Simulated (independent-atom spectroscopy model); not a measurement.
## Ba₇Al₁₀: X-ray fluorescence

Material: Ba₇Al₁₀, density 3.882 g/cm³ (from a DFT-relaxed cell). Simulated primary fluorescence of a thick homogeneous sample (Sherman equation, xraylib cascade cross sections); no secondary enhancement or detector response. Only a fixed set of main lines is modelled (Kα, Kβ; from Sc Lℓ, Lη, Lα, Lβ1-4,6,15, Lγ1-3; from Gd Mα and Mβ, which are rough), and Siegbahn partners within 80 eV are merged at their weighted mean. Lines under 1 keV or 0.3 % are left out.

Input settings:

```yaml
task: "xrf"
elements: ["Ba", "Al"]
counts: [7, 10]
density: 3.882   # g/cm^3
photon_energy: 22.163   # keV
incidence_angle: 45   # deg
take_off_angle: 45   # deg
```

Conditions: 22.163 keV photons, incidence 45°, take-off 45° from the surface.

```tsv
energy (keV)	assignment	relative intensity	depth (μm)
3.954	Ba Lℓ	2.9	4.1
4.331	Ba Lη	1.5	5.2
4.465	Ba Lα1,2	100.0	5.6
4.827	Ba Lβ1	72.3	6.7
4.897	Ba Lβ3,4	51.0	7.0
4.994	Ba Lβ6	1.1	7.3
5.157	Ba Lβ2,15	22.4	7.9
5.531	Ba Lγ1	6.7	3.9
5.804	Ba Lγ2,3	5.5	3.3
```

The depth is the 1/e sampling depth of each line in this geometry.

No peak is listed for Al: its lines are not excited, lie outside the range or fall under the cut.
